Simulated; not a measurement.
# C: response to strain

C is deformed so: zz strain of -2 %. What stress and forces result, by LAPW, PAW and all-electron datasets made for the crystal?

Program: an electronic-structure code. Level of theory: DFT PBE, scalar-relativistic. These are calculated values, not measurements.

## (1) The system as given

Symmetry: R-3m, No. 166, trigonal system. The conventional cell has a = 2.460 Å, b = 2.460 Å, c = 33.450 Å, α = 90.00°, β = 90.00°, γ = 120.00°. Around C (site symmetry 3m) lie 3 C at 1.42 Å.

Structure file:

```cif
data_structure
_symmetry_space_group_name_H-M 'R-3m:H'
_symmetry_Int_Tables_number 166
_cell_length_a 2.4600
_cell_length_b 2.4600
_cell_length_c 33.4500
_cell_angle_alpha 90.000
_cell_angle_beta 90.000
_cell_angle_gamma 120.000
_cell_volume 175.31
loop_
_atom_site_label
_atom_site_type_symbol
_atom_site_symmetry_multiplicity
_atom_site_Wyckoff_symbol
_atom_site_fract_x
_atom_site_fract_y
_atom_site_fract_z
_atom_site_occupancy
C1 C 6 c 0.00000 0.00000 0.05000 1
C2 C 6 c 0.00000 0.00000 0.28300 1
```

The file gives the conventional cell by its symmetry; the runs use the cell typed in the input.

Atoms are numbered in the order of the input: C1, C2, C3, C4.

## (2) The deformed structure

Space group R-3m before, R-3m after.

## (3) LAPW, all electrons

input.yaml reads:

```yaml
crystal:
  lattice:
    - [1.2299994602, 0.7101405194, 10.927]
    - [-1.2299994602, 0.7101405194, 10.927]
    - [0.0, -1.4202810389, 10.927]
  atoms:
    - { symbol: C, position: [0.05, 0.05, 0.05] }
    - { symbol: C, position: [0.95, 0.95, 0.95] }
    - { symbol: C, position: [0.283, 0.283, 0.283] }
    - { symbol: C, position: [0.717, 0.717, 0.717] }
kpoints:
  mp_grid: { grid: [15, 15, 15] }
  band_path:
    path:
      - [0.0, 0.0, 0.0]
      - [0.5, 0.5, 0.5]
      - [0.8305175746, 0.1694824254, 0.5]
      - [0.5, -0.1694824254, 0.1694824254]
      - [0.5, 0.0, 0.0]
      - [0.0, 0.0, 0.0]
      - [0.3347412127, -0.3347412127, 0.0]
      - [0.6652587873, 0.0, 0.3347412127]
      - [0.5, 0.0, 0.5]
    npoints: 5
scf:
  occupations: { method: fermi_dirac, width: 0.08 }
hamiltonian:
  xc: pbe
  pseudopotentials: { kind: all_electron, lapw: { basis_error: 0.001 } }
output:
  forces: true
  stress: true
  eigenvalues: true
```

Started as:

```console
$ dft run input.yaml --threads 1 --pin off --max-ram 4096MiB --backend cpu --events-out ev --progress --plain --runs-dir out
```

## (4) PAW with frozen cores

input.yaml reads:

```yaml
crystal:
  lattice:
    - [1.2299994602, 0.7101405194, 10.927]
    - [-1.2299994602, 0.7101405194, 10.927]
    - [0.0, -1.4202810389, 10.927]
  atoms:
    - { symbol: C, position: [0.05, 0.05, 0.05] }
    - { symbol: C, position: [0.95, 0.95, 0.95] }
    - { symbol: C, position: [0.283, 0.283, 0.283] }
    - { symbol: C, position: [0.717, 0.717, 0.717] }
kpoints:
  mp_grid: { grid: [15, 15, 15] }
scf:
  occupations: { method: fermi_dirac, width: 0.08 }
hamiltonian:
  xc: pbe
  pseudopotentials: { kind: paw }
output:
  forces: true
  stress: true
  eigenvalues: true
  efg: { contact_densities: true }
  write_density: true
  write_potential: true
  elf: true
  volumetric_format: npy
```

## (5) Datasets made for this crystal

Edit input.yaml of step 4 so:

```diff
@@ -16,3 +16,3 @@
   xc: pbe
-  pseudopotentials: { kind: paw }
+  pseudopotentials: { kind: all_electron, datasets: crystal }
 output:
@@ -22,5 +22 @@
   efg: { contact_densities: true }
-  write_density: true
-  write_potential: true
-  elf: true
-  volumetric_format: npy
```

(Steps that only read results are left out.)

What does the calculation give? Wanted: pressure; largest shear or deviatoric stress.

**Answer**, as computed:

```
                                 quantity                                           value
                                 pressure  LAPW 1.65, PAW 1.69, crystal datasets 1.65 GPa
largest shear or deviatoric stress (LAPW)                                        0.38 GPa
```

What this shows: The largest part of the stress beyond the pressure is 0.38 GPa in size, in the zz component; the atoms are carried along and not relaxed. No run of the undeformed cell stands beside it, so the pressure holds what the given cell had before the change. PAW: stress within 0.06 GPa of LAPW, forces within 1 meV/Å. Crystal datasets: stress within 0.01 GPa of LAPW, forces within 1 meV/Å.

**Sources of the measured values.**

Fullerene $\mathrm{C_{60}}$: measured properties of the molecular solid

The space group $R\bar{3}m$ belongs to the rhombohedral polymer of $\mathrm{C_{60}}$, but the values below describe unpolymerised molecules, whose pure solid is face-centred cubic at room temperature. The Raman pentagon-pinch mode shows this for the films in which it was measured, since in the polymer it lies roughly $60\ \mathrm{cm^{-1}}$ lower.

That mode, $A_g(2)$, was found at $1465\ \mathrm{cm^{-1}}$ in a 160 nm film on Si(100), with 514.5 nm excitation [3], and at $1468\ \mathrm{cm^{-1}}$ in a film between gold mirrors, where tuning the cavity enhanced it selectively [4]. Calibration or laser heating could account for the difference. The cavity spectra also gave the lowest $H_g$ mode at $270\ \mathrm{cm^{-1}}$ and the breathing mode $A_g(1)$ at $495\ \mathrm{cm^{-1}}$ [4]. All three were measured at room temperature. Anharmonicity places the observed pinch mode below its harmonic frequency, by roughly 1 to 2%.

Neutral $\mathrm{C_{60}}$ segregated within nominal $\mathrm{Na_2C_{60}}$ absorbs in the infrared at $1428\ \mathrm{cm^{-1}}$, the $T_{1u}(4)$ mode, at room temperature [2]. In the same material, a $^{13}\mathrm{C}$ NMR line at 143 ppm relative to TMS, which appeared with a repetition time of 250 s, was assigned to the neutral molecules [2].

The optical absorption edge of an unirradiated 230 nm film on quartz gave a gap of 1.97 eV; reported gaps run from about 1.5 eV in highly crystalline films to 2.3 eV in highly disordered ones [3]. Two-photon photoemission from a film on graphite gave a HOMO–LUMO separation of 2.9 eV, read from peak to peak for the outermost layer and dependent on the assignment of one peak to the LUMO of the neutral molecule [1]. The paper holds that it exceeds the bulk gap because surface molecules have fewer neighbours, but the bulk gap it cites was taken from thresholds, not peaks [1]; peak-to-peak separations from direct and inverse photoemission are larger, roughly 3.5 eV. The optical and transport gaps are different quantities: electron–hole attraction lowers the optical gap below the transport gap. Photoelectron spectroscopy put the HOMO onset 1.8 eV below the Fermi level on graphite [1].

The C 1s binding energy was 284.6 eV in air-exposed powder pressed into a pellet [5], and 285.0 eV for the fitted $sp^2$ component of a partly surface-oxidised powder [6]. Energy referencing and peak fitting may both contribute to the difference. In X-ray absorption by free-standing crystallites, the last $\pi^*$ peak lies at 288.5 eV, assigned to an $a_g$ orbital with the help of calculation [5].

Sources

[1] "Direct observation of photocarrier electron dynamics in C60 films on graphite by time-resolved two-photon photoemission" (2016, doi:10.1038/srep35853)
[2] "Phase segregation on the nanoscale in Na2C60" (2006, arXiv:cond-mat/0607245)
[3] "Swift Heavy Ion Induced Modification Studies of C60 Thin Films" (2002, arXiv:cond-mat/0207602)
[4] "Microcavity Enhanced Raman Spectroscopy of Fullerene C60 Bucky Balls" (2020, doi:10.3390/s20051470)
[5] "Spectromicroscopy of C60 and azafullerene C59N: Identifying surface adsorbed water" (2016, doi:10.1038/srep35605)
[6] "Fullerene Rosette: Two-Dimensional Interactive Nanoarchitectonics and Selective Vapor Sensing" (2022, doi:10.3390/ijms23105454)

Timing: 3 timed runs behind this (inputs of 4 atoms) took 16 s to 2.9 min of wall time each, on one thread of Intel Xeon Platinum 8488C (Sapphire Rapids). The hosts were shared with other jobs. The program was a development build.
